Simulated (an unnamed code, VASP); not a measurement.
## AlH3: VASP beside the unnamed code

```xyz
8
Lattice="2.2037 1.2723 3.9035 -2.2037 1.2723 3.9035 0.0000 -2.5446 3.9035" Properties=species:S:1:pos:R:3 pbc="T T T"
Al    0.0000    0.0000    0.0000
Al    0.0000    0.0000    5.8553
H     1.3941   -0.1300    6.8312
H    -0.8096   -1.1424    6.8312
H     0.5845   -1.2723    4.8794
H     0.8096    1.1424    4.8794
H    -1.3941    0.1300    4.8794
H    -0.5845    1.2723    6.8312
```

Alike in both runs: task relaxation of cell and atoms; functional PBE; k mesh 6 × 6 × 6; occupations gaussian, width 0.02 eV; no spin polarisation.

```csv
,VASP,unnamed code
version,VASP 6.6.1,unnamed code
potentials or method,"VASP PAW PBE potentials, release 64 (Al, H)","scalar-relativistic, plane waves, PAW"
plane-wave cutoff (eV),600,420
valence electrons in the cell,12,12
```

|  | VASP | unnamed code | unnamed code less VASP |
| --- | --- | --- | --- |
| gap on the k mesh at the Fermi level, each at its own relaxed structure (eV) | 2.21 | 2.15 | -0.061 |
| relaxed volume (Å³/atom) | 8.54 | 8.62 | +0.077 |
| relaxed cell length with the largest relative difference (Å) | 4.717 | 4.723 | +0.0060 |
| energy change over the relaxation (meV/atom) | -2 | -2 | -0.3 |

A k mesh can miss the band edges.

Cost of the runs:

|  | VASP | unnamed code |
| --- | --- | --- |
| wall time | not given | 12 s |
| run on | 1 core | 1 thread |
| processor | Intel Xeon Platinum 8375C (Ice Lake) | Arm Neoverse V2 |
| launch command | `mpirun -np 1 vasp_std > vasp.out` | `dft run input.yaml --threads 1 --pin off --max-ram 2560MiB --backend cpu --events-out ev --progress --plain --runs-dir out` |

Each run was timed once on a shared host, so it is rough. The unnamed code's time covers its whole relaxation, of 8 steps. The unnamed code was a development build.
